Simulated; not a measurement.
# La2MoO6, settings compared

The command:

```bash
dft run input.yaml --threads 1 --pin off --max-ram 2560MiB --backend cpu --events-out ev --progress --plain --runs-dir out
```

input.yaml:

```yaml
crystal:
  lattice:
    - [0.0, 4.127541, 0.0]
    - [4.127541, 0.0, 0.0]
    - [2.063771, 2.063771, -8.070358]
  atoms:
    - { symbol: O, position: [0.31, 0.31, 0.88] }
    - { symbol: O, position: [0.69, 0.19, 0.12] }
    - { symbol: O, position: [0.81, 0.81, 0.88] }
    - { symbol: O, position: [0.19, 0.69, 0.12] }
    - { symbol: O, position: [0.75, 0.25, 0.5] }
    - { symbol: O, position: [0.25, 0.75, 0.5] }
    - { symbol: La, position: [0.174, 0.174, 0.652] }
    - { symbol: La, position: [0.826, 0.826, 0.348] }
    - { symbol: Mo, position: [0.5, 0.5, 0.0] }
  symmetry: { tolerance: 0.0003 }
kpoints:
  mp_grid: { grid: [5, 5, 5], shift: [0, 0, 0] }
magnetization:
  spin_polarized: false
scf:
  occupations: { method: fermi_dirac, width: 0.0197 }
hamiltonian:
  pseudopotentials: { kind: paw }
  xc: pbe
basis:
  ecutwfc: 420
output:
  forces: true
  stress: true
  eigenvalues: true
```

Origin of the cell: a database entry, scaled a little.

Output of this run (shortened):

```
Pseudopotentials: kind: paw
Pseudopotential: O, paw, valence charge 6, recommended cutoff 420 eV (normal), O.paw
Pseudopotential: La, paw, valence charge 11, recommended cutoff 420 eV (normal), La.paw
Pseudopotential: Mo, paw, valence charge 14, recommended cutoff 420 eV (normal), Mo.paw
Functional definition: PBE
  exchange = pbe_x(kappa = kappa, mu = beta*pi^2/3)
  correlation = pbe_c(beta = beta)
Crystal: 9 atoms, lattice volume = 137.491 Å³
Basis set: ecut = 420 eV, 2655 PW (Γ), exchange–correlation on 60×60×120 points (8 copies of the dense FFT grid, shifted against one another)
Bands: 45, of which v1, the nominal top of the filled ones, is band 36 counted from 1 (35 counted from 0)
Symmetry: 8 space group operations
Space group: I-42m (ITA 121), of the structure as read, at distance tolerance 1.5e-3 Å
[… 7 lines left out …]
Initial density: superposition of atomic densities (neutral atoms: chi_scale 0, normalization atom), corrected by the library's trained network
Functional: x = pbe(κ = 0.804, μ = 0.219515), c = pbe(β = 0.066725)
SCF iter   1: F=—  HF=-20871.284875 eV  Δρ=1.85e-3  dr2=2.12e-3  defer=8
SCF iter   2: F=—  HF=-20871.287506 eV  Δρ=1.02e-3  dr2=4.63e-4  defer=61
SCF iter   3: F=—  HF=-20871.288628 eV  Δρ=2.34e-4  dr2=6.24e-5  defer=26
SCF iter   4: F=—  HF=-20871.288651 eV  Δρ=1.19e-4  dr2=1.60e-5  defer=26
SCF iter   5: F=—  HF=-20871.288652 eV  Δρ=5.90e-5  dr2=3.86e-6  defer=26
SCF iter   6: F=—  HF=-20871.288653 eV  Δρ=2.39e-5  dr2=8.23e-7  defer=26
SCF iter   7: F=-20871.288653 eV  HF=-20871.288653 eV  Δρ=1.04e-5  dr2=7.59e-8
SCF 1 converged in 7 iterations: F = -20871.288653 eV  dr2 = 7.59e-8
SCF converged after 7 iterations
Free energy (F): -20871.288653 eV
Harris-Foulkes:  -20871.288653 eV  (|F-HF|=3.45e-9)
Internal energy: -20871.288653 eV  (E = F + TS)
E sigma→0 (E₀):  -20871.288653 eV
Fermi energy:    9.670322 eV
--- Per-component energies (eV) ---
  E_band       = -304.220850
  E_kinetic    = 1884.015360
  E_local      = -4529.736447  (includes V_loc(G=0)·N_el)
  E_nonlocal   = 622.617735
  E_hartree    = 1649.012305
  E_xc         = -907.948575
  E_vxc        = -1092.597357  (∫ρ·V_xc dr)
  E_paw        = -14983.397370  (= ΣΔE_a)
  E_vpaw       = -486.559038  (= ΣTr[D̂ρ^β])
  E_aug_tail   = 0.014805  (compensation charges beyond the density's cutoff)
  E_ewald      = -4605.866465
  E_smearing   = -0.000000  (= −TS)
  Σ components = -20871.288653   (vs F -20871.288653, Δ=0.00e0)
--- Forces (eV/Å), atoms counted from 1 ---
  atom   1  O      0.154976     0.154976     0.632075
  atom   2  O      0.154976    -0.154976    -0.632075
  atom   3  O     -0.154976    -0.154976     0.632075
  atom   4  O     -0.154976     0.154976    -0.632075
  atom   5  O      0.000000     0.000000     0.000000
  atom   6  O     -0.000000    -0.000000     0.000000
  atom   7  La    -0.000000    -0.000000     1.600655
  atom   8  La     0.000000     0.000000    -1.600655
  atom   9  Mo     0.000000    -0.000000     0.000000
  max |Σ_I F_I| component: 2.22e-16 eV/Å
--- Stress (GPa, compression-positive) ---
       10.341587       0.000000      -0.000000
        0.000000      10.341587      -0.000000
       -0.000000      -0.000000      12.344350
  P = ⅓ Tr σ = 11.0092 GPa (110.092 kbar)
```

The same input was run again with these changes:

1. `scf.initial_density.chi_scale` default → 0.0
2. `scf.mixing.preconditioner` default → local_kerker
3. `scf.mixing.algorithm` default → msr1; `scf.mixing.beta` default → 0.2
4. `hamiltonian.dispersion` default → d3bjatm

```csv
run,end,SCF iterations,P (GPa),max force component (eV/Å),moment (μB),ΔE(σ→0) (meV/atom)
base,converged,7,11.01,1.601,–,0
1,converged,12,11.01,1.601,–,0.00
2,converged,7,11.01,1.601,–,0.00
3,converged,8,11.01,1.601,–,0.00
4,converged,7,9.19,1.613,–,–
```

Energies are compared only where functional, datasets, charge and starting cell are the same.

Caveats of the base run: no spin-orbit coupling, though heavy elements are present.

The base run ran for 9.1 s on 1 thread of Intel(R) Xeon(R) Platinum 8488C (Sapphire Rapids), on a shared host, peak memory 0.46 GiB, from the program's own first density.
